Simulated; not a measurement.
Two states of Cr2CuO4

```
CELL_PARAMETERS angstrom
-2.97966 2.97966 3.84539
2.97966 -2.97966 3.84539
2.97966 2.97966 -3.84539
ATOMIC_POSITIONS crystal
Cu 0.62500 0.37500 0.25000
Cu 0.37500 0.62500 0.75000
Cr 0.00000 0.00000 0.00000
Cr 0.00000 0.50000 0.00000
Cr 0.50000 0.00000 0.50000
Cr 0.00000 0.00000 0.50000
O 0.78867 0.25374 0.53493
O 0.25374 0.21881 0.46507
O 0.21881 0.25374 0.96507
O 0.25374 0.78867 0.03493
O 0.21133 0.74626 0.46507
O 0.74626 0.21133 0.96507
O 0.78119 0.74626 0.03493
O 0.74626 0.78119 0.53493
```

Single point with PBE, with U = 7.56 eV and J = 0.41 eV on Cr d, U = 3.91 eV and J = 0.5 eV on Cu d (all-electron-ortho-atomic projectors). Cutoff 420 eV, PAW datasets, 4×4×4 Γ-centred k mesh, gaussian filling (width 0.1419 eV).

State A: Cu1 down, Cu2 down, Cr3 up, Cr4 up, Cr5 up, Cr6 up (collinear spin). State B: Cu1 up, Cu2 up, Cr3 up, Cr4 down, Cr5 down, Cr6 down (collinear spin).

Q: Which state is lower, and how do they differ?

A: State A is lower by 4.5 meV an atom at zero smearing.

| state | free energy (meV/atom) | largest moment in a small sphere (μB) | net moment (μB/cell) | gap on mesh (eV) | pressure (GPa) | largest force (eV/Å) |
| --- | --- | --- | --- | --- | --- | --- |
| A | 0.0 | 2.45 | 10.00 | 0.70 | 21.1 | 0.42 |
| B | 4.5 | 2.44 | 4.00 | 0.73 | 21.1 | 0.58 |

Origin: a database entry at a rescaled volume. Caveats: atoms or cell far from equilibrium.

Timing: of two timed runs behind this (inputs of 14 atoms), the shorter took 1.9 min of wall time and the longer 2.2 min, on 2 threads (processor not recorded). The program was a development build.
